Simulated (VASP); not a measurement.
# TiRu (Pm-3m) in VASP: further runs, part 2 of 2

VASP 6.6.1. Earlier steps stand in the parts before.

## (3) Single point, PBEsol

INCAR reads:

```
SYSTEM = TiRu
ALGO = Normal
EDIFF = 1E-6
ENCUT = 520
GGA = PS
ISIF = 2
ISMEAR = 0
LASPH = .TRUE.
LCHARG = .FALSE.
LREAL = .FALSE.
LWAVE = .FALSE.
NBANDS = 20
NELM = 100
PREC = Accurate
SIGMA = 0.1
```

KPOINTS reads:

```
k-points
0
G
  9 9 9
  0 0 0
```

POSCAR reads:

```
TiRu
1.0
    3.0670000000      0.0000000000      0.0000000000
    0.0000000000      3.0670000000      0.0000000000
    0.0000000000      0.0000000000      3.0670000000
Ti Ru
1 1
Direct
    0.5000000000      0.5000000000      0.5000000000
    0.0000000000      0.0000000000      0.0000000000
```

Potentials or basis: VASP PAW PBE potentials, release 64 (Ti_sv, Ru_pv).

Started as:

```console
$ cat potpaw_PBE.64/Ti_sv/POTCAR potpaw_PBE.64/Ru_pv/POTCAR > POTCAR
$ mpirun -np 1 vasp_std > vasp.out
```

OUTCAR:

```text
SYSTEM = TiRu
   EDIFF = 1E-6
   ENCUT = 520
   GGA = PS
   ISIF = 2
   ISMEAR = 0
   LASPH = .TRUE.
   LREAL = .FALSE.
   NELM = 100
   PREC = Accurate

 ion  position               nearest neighbor table
   1  0.500  0.500  0.500-   2 2.66   2 2.66   2 2.66   2 2.66   2 2.66   2 2.66   2 2.66   2 2.66

   2  0.000  0.000  0.000-   1 2.66   1 2.66   1 2.66   1 2.66   1 2.66   1 2.66   1 2.66   1 2.66

  LATTYP: Found a simple cubic cell.
 ALAT       =     3.0670000000

  Lattice vectors:

 A1 = (   3.0670000000,   0.0000000000,   0.0000000000)
 A2 = (   0.0000000000,   3.0670000000,   0.0000000000)
 A3 = (   0.0000000000,   0.0000000000,   3.0670000000)

Analysis of symmetry for initial positions (statically):
=====================================================================
 Subroutine PRICEL returns:
 Original cell was already a primitive cell.

 Routine SETGRP: Setting up the symmetry group for a
 simple cubic supercell.

 Subroutine GETGRP returns: Found 48 space group operations
 (whereof 48 operations were pure point group operations)
 out of a pool of 48 trial point group operations.

The static configuration has the point symmetry O_h .

Analysis of symmetry for dynamics (positions and initial velocities):
=====================================================================
 Subroutine PRICEL returns:
 Original cell was already a primitive cell.

 Routine SETGRP: Setting up the symmetry group for a
 simple cubic supercell.

 Subroutine GETGRP returns: Found 48 space group operations
 (whereof 48 operations were pure point group operations)
 out of a pool of 48 trial point group operations.

The dynamic configuration has the point symmetry O_h .

 Subroutine INISYM returns: Found 48 space group operations
 (whereof 48 operations are pure point group operations),
 and found     1 'primitive' translations

[... 106 lines left out ...]
   NUPDOWN=      -1.0000    fix difference up-down
   EMIN   =  10.00;   EMAX   =-10.00  energy-range for DOS
   EFERMI =   0.00;   METHOD = LEGACY
   ISMEAR =     0;   SIGMA  =   0.10  broadening in eV -4-tet -1-fermi 0-gaus
   EFERMI_NEDOS =   21; number of points for ismear=-14 and -15
   IALGO  =     38    algorithm
   IMIX   =      4    mixing-type and parameters
     AMIX     =   0.40;   BMIX     =  1.00
     AMIX_MAG =   1.60;   BMIX_MAG =  1.00
  volume/ion in A,a.u.               =      14.42        97.34
  Fermi-wavevector in a.u.,A,eV,Ry     =   1.581317  2.988255 34.022215  2.500562
  Thomas-Fermi vector in A             =   2.681411
   LORBIT       =      0    0 simple, 1 ext, 2 COOP (PROOUT), +10 PAW based schemes
   GGA     = PS    functional components
   LHFCALC =     F    Hartree Fock is set to
   AEXX    =    0.0000 exact exchange contribution
   IVDW    =     0    specifies the selected vdW correction
   LEPSILON=     F    determine dielectric tensor
   LRPA    =     F    only Hartree local field effects (RPA)
 non-spin polarized calculation
 Gauss-broadening in eV      SIGMA  =   0.10
  energy-cutoff  :      520.00
  volume of cell :       28.85
 maximum number of plane-waves:       792
 NGX is ok and might be reduce to    24
   NGX = 11   NGY = 11   NGZ = 11

 number of electron      26.0000015 magnetization

 Free energy of the ion-electron system (eV)
  ---------------------------------------------------
  ext. energy  EPLUGINS =         0.00000000
  ---------------------------------------------------
  free energy    TOTEN  =       -20.00499654 eV

  energy without entropy =      -20.00399765  energy(sigma->0) =      -20.00449709

 E-fermi :  11.0392     XC(G=0): -13.2423

 val. band max:       10.9378209287   @ k =   0.3333   0.0000   0.0000
 cond. band min:      11.1538423561   @ k =   0.4444   0.1111   0.1111
 fundamental gap:      0.2160214274
 Fermi energy:        11.0392230266

 k-point     1 :       0.0000    0.0000    0.0000
  band No.  band energies     occupation
      1     -45.8534      2.00000
      2     -31.4963      2.00000
      3     -31.4963      2.00000
      4     -31.4963      2.00000
      5     -22.0677      2.00000
      6     -22.0677      2.00000
[... 541 lines left out ...]
     19      15.8710      0.00000
     20      21.4131      0.00000

 [... further k-points ...]
[... 5 lines left out ...]
  --------------------------------------------------------------------------------------
  -------------------------------------------------------------------------------------
  Total       -0.8331145     -0.8331145     -0.8331145     -0.0000000     -0.0000000      0.0000000
  in kB      -46.2672803    -46.2672803    -46.2672803     -0.0000000     -0.0000000      0.0000000
  external PRESSURE =     -46.2672803 kB  Pullay stress =       0.0000000 kB

 VOLUME and BASIS-vectors are now :
 -----------------------------------------------------------------------------
  energy-cutoff  :      520.00
  volume of cell :       28.85
      direct lattice vectors                 reciprocal lattice vectors
     3.067000000  0.000000000  0.000000000     0.326051516  0.000000000  0.000000000
     0.000000000  3.067000000  0.000000000     0.000000000  0.326051516  0.000000000
     0.000000000  0.000000000  3.067000000     0.000000000  0.000000000  0.326051516

 POSITION                                       TOTAL-FORCE (eV/Angst)
 -----------------------------------------------------------------------------------
      1.53350      1.53350      1.53350         0.000000      0.000000      0.000000
      0.00000      0.00000      0.00000         0.000000      0.000000      0.000000
 -----------------------------------------------------------------------------------
    total drift:                                0.000000      0.000000     -0.000000

  FREE ENERGIE OF THE ION-ELECTRON SYSTEM (eV)
  ---------------------------------------------------
  free  energy   TOTEN  =       -20.0049965442 eV

  energy  without entropy=      -20.0039976454  energy(sigma->0) =      -20.00449709
```

stdout:

```text
POSCAR found type information on POSCAR TiRu
 POSCAR found :  2 types and       2 ions
 scaLAPACK will be used
 -----------------------------------------------------------------------------
|                                                                             |
|                                                                             |
|     You enforced a specific xc type in the INCAR file but a different       |
|     I HOPE YOU KNOW WHAT YOU ARE DOING!                                     |
|                                                                             |
 -----------------------------------------------------------------------------

 LDA part: xc-table for (Slater+PW92), standard interpolation
 POSCAR, INCAR and KPOINTS ok, starting setup
 FFT: planning ... GRIDC
 FFT: planning ... GRID_SOFT
 FFT: planning ... GRID
 WAVECAR not read
 entering main loop
```

It took 9.4 s on 1 thread of Intel Xeon 6975P-C (Granite Rapids), shared host; peak memory 0.15 GiB.

What came out:

| Quantity | Value |
| --- | --- |
| Free energy | -20.0050 eV |
| Pressure | -4.6 GPa |
| Band gap on the k mesh | none (metal or under the smearing width) |

Levels at points of the mesh, in eV from the Fermi level:
| k point | band 9 | band 10 | band 11 | band 12 | band 13 | band 14 | band 15 | band 16 | band 17 | band 18 |
| --- | --- | --- | --- | --- | --- | --- | --- | --- | --- | --- |
| (0.00, 0.00, 0.00) | -4.90 | -4.90 | -1.43 | -1.43 | -1.43 | 1.56 | 1.56 | 3.30 | 3.30 | 3.30 |

Caveat: the PAW data sets were made with another functional, which shifts forces and pressure a little.
